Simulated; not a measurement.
**6 trial structures of ZnO**

6 cells of ZnO were relaxed with r2SCAN. Computed values for non-magnetic cells; some structures come from databases, others from prototypes and may be hypothetical.

- 4H polytype: space group P6_3mc (No. 186), hexagonal; a = 3.226 Å, c = 10.473 Å in the conventional setting, 11.80 Å³ an atom. Zn is surrounded by 4 O at 1.97–1.98 Å; Zn is surrounded by 4 O at 1.97 Å; O is surrounded by 4 Zn at 1.97–1.98 Å; O is surrounded by 4 Zn at 1.97 Å.
- h-MgO type: space group P6_3/mmc (No. 194), hexagonal; a = 3.417 Å, c = 4.478 Å in the conventional setting, 11.32 Å³ an atom. Around Zn lie 5 O at 1.97–2.24 Å; around O lie 5 Zn at 1.97–2.24 Å.
- NiAs type: space group P6_3/mmc (No. 194), hexagonal; a = 2.977 Å, c = 5.126 Å in the conventional setting, 9.83 Å³ an atom. Zn is surrounded by 6 O at 2.14 Å; O is surrounded by 6 Zn at 2.14 Å.
- rocksalt: it is cubic, Fm-3m (No. 225); conventional cell a = 4.268 Å, 9.72 Å³ an atom. Zn is surrounded by 6 O at 2.13 Å; O is surrounded by 6 Zn at 2.13 Å.
- wurtzite: space group P6_3mc (No. 186), hexagonal; a = 3.235 Å, c = 5.211 Å in the conventional setting, 11.81 Å³ an atom. Zn has 4 O at 1.97–1.98 Å; O has 4 Zn at 1.97–1.98 Å.
- database F-43m (2 atoms): space group F-43m (No. 216), cubic; conventional cell a = 4.553 Å, 11.80 Å³ an atom. Around Zn lie 4 O at 1.97 Å; around O lie 4 Zn at 1.97 Å.

Energies are counted from the lowest cell, each relaxed with the functional named (k spacing about 0.3 1/Å); gaps are on the r2SCAN cells (d direct, i indirect).
```
               structure  space group  volume (Å³/atom)  E, r2SCAN (meV/atom)  E, PBEsol (meV/atom)  E, LDA (meV/atom)  E, PBE (meV/atom)   gap, PBE (eV)  gap, r2SCAN (eV)  gap, HSE06 (eV)  gap, PBE0 (eV)
             4H polytype       P6_3mc             11.80                     5                     4                  3                  4      0.75 d (Γ)        1.18 d (Γ)       2.46 d (Γ)      3.15 d (Γ)
              h-MgO type     P6_3/mmc             11.32                    59                    60                 62                 70  1.02 i (H → Γ)    1.49 i (H → Γ)   2.73 i (H → Γ)  3.42 i (H → Γ)
               NiAs type     P6_3/mmc              9.83                   196                   192                193                231      0.75 d (Γ)        1.36 d (Γ)       2.50 d (Γ)      3.19 d (Γ)
                rocksalt        Fm-3m              9.72                   103                   112                110                153  0.95 i (L → Γ)    1.57 i (L → Γ)   2.74 i (L → Γ)  3.43 i (L → Γ)
                wurtzite       P6_3mc             11.81                     0                     0                  0                  0      0.81 d (Γ)        1.24 d (Γ)       2.53 d (Γ)      3.22 d (Γ)
database F-43m (2 atoms)        F-43m             11.80                     9                     7                  7                  7      0.70 d (Γ)        1.13 d (Γ)       2.41 d (Γ)      3.10 d (Γ)
```

Among these cells the lowest with r2SCAN is wurtzite, 5 meV an atom below the next, 4H polytype. Other structures, not computed here, could lie lower. PBEsol, LDA, PBE agree on the lowest cell. The start from another database entry ended in the same structure as one of these cells.

Against wurtzite (HSE06 gap 2.53 eV): 4H polytype -0.07 eV at -0.1 % volume; h-MgO type +0.20 eV at -4.2 % volume; NiAs type -0.03 eV at -16.7 % volume; rocksalt +0.21 eV at -17.7 % volume; database F-43m (2 atoms) -0.12 eV at -0.1 % volume.

The meshes of the hybrids are coarse, so their gaps aren't converged to the digits shown.

Time and hardware: 58 timed runs behind this (inputs of 2 to 8 atoms) took 1.5 s to 4.6 min of wall time each (median 19 s), on 2 to 4 threads of Arm Neoverse V1 or Intel Xeon Platinum 8488C (Sapphire Rapids), where recorded. Among them: PBE band structure (7 runs), 1.5 to 12 s each; r2SCAN single point (6 runs), 1.8 to 17 s each; LDA relaxation (6 runs), 4.2 to 33 s each; r2SCAN relaxation (7 runs), 5.5 to 87 s each; PBE0 single point (6 runs), 26 s to 3.9 min each; HSE06 single point (6 runs), 26 s to 4.6 min each. Launch command of the longest: `dft run input.yaml --threads 2 --pin off --max-ram 2211MiB --backend cpu --events-out ev --progress --plain --runs-dir out`. This isn't a like-for-like benchmark. Some hosts were shared with other jobs. The program was a development build.
